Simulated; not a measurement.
The system is VSe2.

```
CELL_PARAMETERS angstrom
3.35500 0.00000 0.00000
-1.67750 2.90552 0.00000
0.00000 0.00000 6.13400
ATOMIC_POSITIONS crystal
Se 0.66667 0.33333 0.75000
Se 0.33333 0.66667 0.25000
V 0.00000 0.00000 0.00000
```

Alike in all runs: program unnamed; functional PBEsol; potentials or basis built-in PAW; cutoff 420 eV (not typed: the program's choice for these potentials); k mesh 9 × 9 × 5; occupations fermi-dirac, width 0.05 eV.

Starts and where they ended:

| start | free energy over the lowest (meV/atom) | net moment (μB) | site or absolute moments (μB) | gap |
| --- | --- | --- | --- | --- |
| no spin polarisation | 2.7 | - | - | none (metal or under the smearing width) |
| collinear spin, random start of up to 1.02 μB | 0.0 | -0.61 | Se +0.03; V -0.58 | none (metal or under the smearing width) |
| collinear spin, ferromagnetic start of up to 3.5 μB | 0.0 | 0.61 | Se -0.03; V +0.58 | none (metal or under the smearing width) |
| collinear spin, ferromagnetic start of up to 2 μB | 0.0 | 0.61 | Se -0.03; V +0.58 | none (metal or under the smearing width) |

Allowing spin polarisation gains 3 meV/atom. A still lower state may exist.

Time and hardware: 4 timed runs behind this (PBEsol single point; inputs of 3 atoms) needed 2.4 to 6.9 s of wall time each, on 2 threads of Arm Neoverse V2. Launch command: `dft run input.yaml --threads 2 --pin off --max-ram 5632MiB --backend cpu --events-out ev --progress --plain --runs-dir out`. The hosts were shared, so the times are rough. The program was a development build.
